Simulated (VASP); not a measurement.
MgSe, 2 atoms in the cell. It takes space group F-43m (No. 216, cubic). Conventional cell: a = 5.938 Å, b = 5.938 Å, c = 5.938 Å, α = 90.00°, β = 90.00°, γ = 90.00°. Se (site symmetry -43m) has 4 Mg at 2.57 Å as nearest neighbours. Around Mg (site symmetry -43m) lie 4 Se at 2.57 Å. The cell comes from a database or a generator and needn't be the stable form of this composition.

- Program: VASP 6.6.1
- Task: band structure
- Functional: PBE
- Dispersion: D4
- Potentials or basis: VASP PAW PBE potentials, release 64 (Se, Mg)
- Cutoff: 520 eV
- k mesh: 8 × 8 × 8
- Occupations: fermi-dirac, width 0.1 eV
- Spin: no spin polarisation
- Further INCAR settings: ALGO = Normal; EDIFF = 1.00e-06; NBANDS = 11; ISYM = 0

Potentials or basis: VASP PAW PBE potentials, release 64 (Se, Mg).

The run is started by

```sh
$ python run.py
```

Hardware: 1 thread of AMD EPYC 7R43 64-Core Processor (Zen 3) (shared host).

Task: How long does it take, and how much memory?

Result: It took 77 s on 1 thread of AMD EPYC 7R43 64-Core Processor (Zen 3), with other jobs on the host, peak memory 0.15 GiB. Counts: scf iterations 7, k points 60.
